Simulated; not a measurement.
## Point defect: Sc on an Al site in AlGaP$_{2}$

All numbers below come from DFT PBE, scalar-relativistic, plane waves, PAW. Run with 420 eV cutoff, 2×2×2 k-mesh, shifted by half a step, Gaussian smearing of 0.01 eV, collinear spin in charge +1, -1 alone.

Host crystal, relaxed:

```cif
data_structure
_symmetry_space_group_name_H-M 'P 1'
_symmetry_Int_Tables_number 1
_cell_length_a 3.8961
_cell_length_b 3.8961
_cell_length_c 5.5020
_cell_angle_alpha 90.000
_cell_angle_beta 90.000
_cell_angle_gamma 90.000
_cell_volume 83.52
loop_
_atom_site_label
_atom_site_type_symbol
_atom_site_fract_x
_atom_site_fract_y
_atom_site_fract_z
_atom_site_occupancy
Al1 Al 0.50000 0.50000 0.50000 1
Ga1 Ga 0.00000 0.00000 0.00000 1
P1 P 0.00000 0.50000 0.25116 1
P2 P 0.50000 0.00000 0.74884 1
```

Supercell of 32 atoms, rows in host cell vectors: 0 -2 1; 0 2 1; -2 0 -1. Atoms relax at the host's cell from a start displaced at random by 0.05 Å near the defect, so other minima may exist. The cell is small, so energies carry finite-size errors of tenths of an eV. The host's Kohn–Sham gap is 1.63 eV. Atoms are taken from and returned to the elements' standard states. Charged cells are corrected for image charges with the computed static dielectric tensor (mean 11.6) and aligned with the host's potential at far atoms (alignment terms reach 0.27 eV; the program doubts the alignment in some charges, where it is up to 0.27 eV). No band-filling term is added, and the Fermi level counts from the host's valence band top.

Starting moments were lost in some runs.

Defect: Sc on an Al site at (0.500, 0.500, 0.500) of the host cell.

(1) What is the formation energy of the neutral defect?

(2) Does the neutral defect carry a moment, and how do its surroundings relax?

(3) Charges +1, 0, -1 were computed. Which is stable where in the gap?

## Answers

(1) -0.14 eV.

(2) The neutral run had no spin polarisation, so a moment wasn't tested. The nearest neighbours before are 4 P at 2.38 Å; after relaxation the atoms near the site are 4 P at 2.52 Å; the largest move is 0.14 Å.

(3) Among the charges computed the stable one is 0 at the valence band top and stays so across the gap. In charge +1, -1 the extra carrier would gain by moving to a band edge of the host, so it isn't bound in the gap. In charge -1 the cell has partly filled bands: a level of the defect may be part filled, the carrier may sit in the host's bands, or levels may cross between the k points, so transitions that involve it are doubtful. Levels between neighbouring charges: (+1/0) -0.68 eV, (0/-1) 1.77 eV.

Time and hardware: 8 of the runs behind this needed 1.9 s to 8.1 min of wall time each (median 18 s), on 1 to 4 threads of Arm Neoverse V2 or Intel Xeon Platinum 8488C (Sapphire Rapids), where recorded. Of these: PBE single point, 7.1 s on 4 threads; PBE relaxation (3 runs), 57 s to 8.1 min each on 4 threads. Launch command of the longest: `dft run input.yaml --threads 4 --pin off --max-ram 10240MiB --backend cpu --events-out ev --progress --plain --runs-dir out`. The times give a sense of scale, and aren't a controlled comparison. Some machines were shared, so the times are rough. The program was a development build.
